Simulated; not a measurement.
# Ta2O5: the cost of one run

Computed with an electronic-structure code (DFT r2SCAN, scalar-relativistic, plane waves, PAW, unless a step's input says otherwise).

1 further run of the same task is left out (set aside as unsound or not needed). Runs told in other sessions of the task aren't counted.

## 1. Starting point

Symmetry: Cmmm, No. 65, orthorhombic system. The conventional cell has a = 3.838 Å, b = 13.034 Å, c = 3.858 Å, α = 90.00°, β = 90.00°, γ = 90.00°. Around Ta (site symmetry m2m) lie 6 O at 1.90 to 2.21 Å. Around O (site symmetry m2m) lie 2 Ta at 1.93 Å. Around O (site symmetry m2m) lie 3 Ta at 1.99 to 2.21 Å. O (site symmetry mmm) is surrounded by 2 Ta at 1.90 Å.

Coordinates:

```
Ta O
1.0
     3.83777    0.00000   -0.03034
     0.00000    3.85791    0.00000
    -1.86878    0.00000    6.53215
Ta O
2 5
Direct
  0.64567 0.00000 0.79142
  0.35433 0.00000 0.20858
  0.64929 0.50000 0.79890
  0.35071 0.50000 0.20110
  0.18506 0.00000 0.87023
  0.81494 0.00000 0.12977
  0.50000 0.00000 0.50000
```

It goes back to an entry of the Materials Project, which need not be the stable form.

It is the result of an earlier relaxation at this level (volume 13.78 Å³/atom; gap on the mesh: 2.69 eV).

## 2. Zero of energy

The reference gives a free energy of -22740.0846 eV, pressure 0.00 GPa, largest force 0.001 eV/Å and gap on the mesh 2.69 eV. It was computed beforehand with the settings of the runs below.

## 3. Setting up random displacements

All atoms are moved at random with no net shift, in some cells together with a random strain.

## 4. rms move = 0.376 Å

Input file input.yaml:

```yaml
crystal:
  lattice:
    - [3.819109646, -0.0127692005, -0.0071861984]
    - [-0.0127398692, 3.8570489753, 0.012188053]
    - [-1.8201929954, 0.0268078517, 6.5444541451]
  atoms:
    - { symbol: Ta, position: [0.7018955529, -0.009891942, 0.7715071478] }
    - { symbol: Ta, position: [0.4413163971, 0.1238704974, 0.2283375432] }
    - { symbol: O, position: [0.6484130876, 0.4831922986, 0.7965640985] }
    - { symbol: O, position: [0.3955510628, 0.4329035644, 0.2396615645] }
    - { symbol: O, position: [0.1721300597, -0.0469310311, 0.8420509712] }
    - { symbol: O, position: [0.6792564064, 0.0019889455, 0.0888084347] }
    - { symbol: O, position: [0.4614374335, 0.0148676672, 0.5330702401] }
basis:
  ecutwfc: 500
kpoints:
  mp_grid: { grid: [6, 6, 4] }
hamiltonian:
  xc: r2scan
scf:
  occupations: { method: gaussian, width: 0.05 }
output:
  forces: true
  stress: true
  eigenvalues: true
```

Command:

```bash
> dft run input.yaml --threads 2 --pin off --max-ram 5120MiB --backend cpu --events-out ev --progress --plain --runs-dir out
```

**Question.** How long does this run take on 2 threads of Intel Xeon Platinum 8259CL at 2.50GHz (Skylake/Cascade Lake), shared host, and how much memory does it need?

About 24 s, with a peak of 0.68 GiB.
